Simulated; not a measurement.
Write the native input for the program that does the following.

- Task: band structure
- Functional: r2SCAN
- Potentials or basis: all-electron LAPW, scalar-relativistic
- Cutoff: 259 eV (chosen from the basis error)
- Basis error allowed: 0.002 eV/atom
- k mesh: 10 × 10 × 3
- Occupations: fermi-dirac, width 0.05 eV
- Spin: no spin polarisation

The system is WS2 (Tungstenite).

```
W S
1.0
     3.18000    0.00000    0.00000
    -1.59000    2.75396    0.00000
     0.00000    0.00000   12.50000
W S
2 4
Direct
  0.66667 0.33333 0.75000
  0.33333 0.66667 0.25000
  0.66667 0.33333 0.37500
  0.33333 0.66667 0.87500
  0.66667 0.33333 0.12500
  0.33333 0.66667 0.62500
```

One way to write it, as run:

input.yaml

```yaml
crystal:
  lattice:
    - [3.18, 0.0, 0.0]
    - [-1.59, 2.753960784, 0.0]
    - [0.0, 0.0, 12.5]
  atoms:
    - { symbol: W, position: [0.6666666667, 0.3333333333, 0.75] }
    - { symbol: W, position: [0.3333333333, 0.6666666667, 0.25] }
    - { symbol: S, position: [0.6666666667, 0.3333333333, 0.375] }
    - { symbol: S, position: [0.3333333333, 0.6666666667, 0.875] }
    - { symbol: S, position: [0.6666666667, 0.3333333333, 0.125] }
    - { symbol: S, position: [0.3333333333, 0.6666666667, 0.625] }
kpoints:
  mp_grid: { grid: [10, 10, 3] }
  band_path:
    path:
      - [0.0, 0.0, 0.0]
      - [0.5, 0.0, 0.0]
      - [0.3333333333, 0.3333333333, 0.0]
      - [0.0, 0.0, 0.0]
      - [0.0, 0.0, 0.5]
      - [0.5, 0.0, 0.5]
      - [0.3333333333, 0.3333333333, 0.5]
      - [0.0, 0.0, 0.5]
    npoints: 8
scf:
  occupations: { method: fermi_dirac, width: 0.05 }
hamiltonian:
  xc: r2scan
  pseudopotentials: { kind: all_electron, lapw: { basis_error: 0.002 } }
output:
  forces: true
  stress: true
  eigenvalues: true
```

Potentials or basis: all-electron LAPW, scalar-relativistic.

The run is started by

```console
$ dft run input.yaml --threads 4 --pin off --max-ram 12288MiB --backend cpu --events-out ev --progress --plain --runs-dir out
```

Results of the run:

The pressure is 0.3 GPa, the largest force is 0.113 eV/Å and the band gap on the k mesh is 1.23 eV, indirect (least direct gap 2.21 eV). The band gap along the path is 1.16 eV, indirect (least direct gap 1.86 eV).

Caveat: spin-orbit coupling is left out, which moves the levels of the heavy elements.

Wall time 33 s on 4 threads of Arm Neoverse V2, with other jobs on the host, peak memory 0.87 GiB.
